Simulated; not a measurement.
## Electric field gradients in InBiO3

The cell is a computed structure from the Materials Project (it need not be an observed phase).

```cif
data_structure
_symmetry_space_group_name_H-M 'P 1'
_symmetry_Int_Tables_number 1
_cell_length_a 6.0548
_cell_length_b 5.7105
_cell_length_c 8.4185
_cell_angle_alpha 90.000
_cell_angle_beta 90.000
_cell_angle_gamma 90.000
_cell_volume 291.07
loop_
_atom_site_label
_atom_site_type_symbol
_atom_site_fract_x
_atom_site_fract_y
_atom_site_fract_z
_atom_site_occupancy
In1 In 0.50058 0.99951 0.48480 1
In2 In 0.49942 0.00049 0.98480 1
In3 In 0.99942 0.49951 0.98480 1
In4 In 0.00058 0.50049 0.48480 1
Bi5 Bi 0.93883 0.99832 0.20697 1
Bi6 Bi 0.43883 0.50168 0.20697 1
Bi7 Bi 0.56117 0.49832 0.70697 1
Bi8 Bi 0.06117 0.00168 0.70697 1
O9 O 0.79293 0.80222 0.56508 1
O10 O 0.44913 0.11629 0.74239 1
O11 O 0.55087 0.88371 0.24239 1
O12 O 0.16189 0.15917 0.47106 1
O13 O 0.33811 0.65917 0.97106 1
O14 O 0.66189 0.34083 0.47106 1
O15 O 0.83811 0.84083 0.97106 1
O16 O 0.05087 0.61629 0.24239 1
O17 O 0.20706 0.19778 0.06508 1
O18 O 0.29294 0.69778 0.56508 1
O19 O 0.94913 0.38371 0.74239 1
O20 O 0.70707 0.30222 0.06508 1
```

Atoms are numbered from 1 in the order listed; like atoms form one site, named after its first atom.

The numbers come from a DFT calculation (PBE, plane waves and PAW, scalar-relativistic, 420 eV cutoff, Γ-centred 4×4×3 k-points, Fermi–Dirac smearing 0.02 eV).

V_zz is the principal component of the electric field gradient with the largest magnitude, η = (V_xx − V_yy)/V_zz and C_Q = eQV_zz/h.

113In: I = 9/2, Q = 761.0 mb; Bi-209: I = 9/2, Q = -516.0 mb; 17O: I = 5/2, Q = -25.58 mb. Q values from Pyykkö, Mol. Phys. 116, 1328 (2018).

| site | atoms (order as listed) | first shell | V_xx, V_yy, V_zz (10²¹ V/m²) | η | C_Q (MHz) |
| --- | --- | --- | --- | --- | --- |
| In | 1, 2, 3, 4 | 6 O at 2.17–2.29 Å | -0.87, -1.98, 2.84 | 0.39 | 52.3 |
| Bi | 5, 6, 7, 8 | 6 O at 2.26–2.76 Å | 0.44, 17.56, -18.00 | 0.95 | 225 |
| O9 | 9, 17, 18, 20 | 2 In at 2.20–2.24 Å, 2 Bi at 2.32–2.53 Å; also 1 Bi at 3.34 Å | 0.53, 3.31, -3.84 | 0.73 | 2.37 |
| O10 | 10, 11, 16, 19 | 2 In at 2.17–2.29 Å, 2 Bi at 2.30–2.46 Å | 0.47, 3.70, -4.17 | 0.77 | 2.58 |
| O12 | 12, 13, 14, 15 | 2 In at 2.18–2.25 Å, 1 Bi at 2.26 Å; also 1 Bi at 2.76 Å | 2.29, 3.82, -6.11 | 0.25 | 3.78 |

At O12 V_zz stands upright on the plane through its three neighbours (within 10°).

Spin–orbit coupling is left out, which by the program's warning shifts gradients at and beside heavy atoms such as Bi by some per cent, and by up to a factor of two. Where η is near 1 the sign of V_zz means little.

Hardware: 1 thread of Intel Xeon Platinum 8559C (Emerald Rapids) (x86_64; 2 cores open to the job, memory cap 2.5 GiB, no GPU), a shared host with a load of 0.5 a core. Wall time 38 s, CPU time 38 s, peak memory 0.82 GiB.
